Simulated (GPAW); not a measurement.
Crystal: Sn.

```xyz
2
Lattice="0.0000 3.2333 3.2333 3.2333 0.0000 3.2333 3.2333 3.2333 0.0000" Properties=species:S:1:pos:R:3 pbc="T T T"
Sn    4.8500    4.8500    4.8500
Sn    3.2333    3.2333    3.2333
```

This isn't the form of Sn at room conditions, which is tetragonal (white tin).

| Property | Result |
| --- | --- |
| Program | GPAW 26.7.0 |
| Task | relaxation of cell and atoms |
| Functional | RPBE |
| Potentials or basis | the program's PAW data sets (release 1.2.1) made for this functional |
| Cutoff | 600 eV |
| Basis | pw |
| k mesh | 7 × 7 × 7 |
| Occupations | fermi-dirac, width 0.05 eV |
| Spin | no spin polarisation |

At the start: pressure 5.0 GPa; volume 33.80 Å³/atom.

Q: How do energy, volume and symmetry change on relaxing?

A: Over 4 steps the energy falls by 57.0 meV/atom and the volume is 37.87 Å³/atom (+12.0 %); space group Fd-3m (No. 227, to 0.05 Å).

The path:
| step | energy change (eV) | largest force (eV/Å) | pressure (GPa) | volume (Å³) |
| --- | --- | --- | --- | --- |
| 1 | 0.0000 | 0.0000 | 4.95 | 67.61 |
| 2 | -0.0417 | 0.0000 | 3.78 | 69.14 |
| 3 | -0.1126 | 0.0000 | 0.46 | 74.84 |
| 4 | -0.1140 | 0.0000 | 0.06 | 75.74 |

Final structure:
```yaml
crystal:
  lattice:
    - [0.00000, 3.35815, 3.35815]
    - [3.35815, 0.00000, 3.35815]
    - [3.35815, 3.35815, 0.00000]
  atoms:
    - { symbol: Sn, position: [0.75000, 0.75000, 0.75000] }
    - { symbol: Sn, position: [0.50000, 0.50000, 0.50000] }
```

Caveat: the real-space grid changes only in steps as the cell moves; the volume moved by +12 % from the deposited cell, more than functionals usually miss.

The RPBE cell relaxation behind this (2 atoms in its input) took 2.3 min (wall time) on one thread of Arm Neoverse N1. The host was shared, so the time is rough.
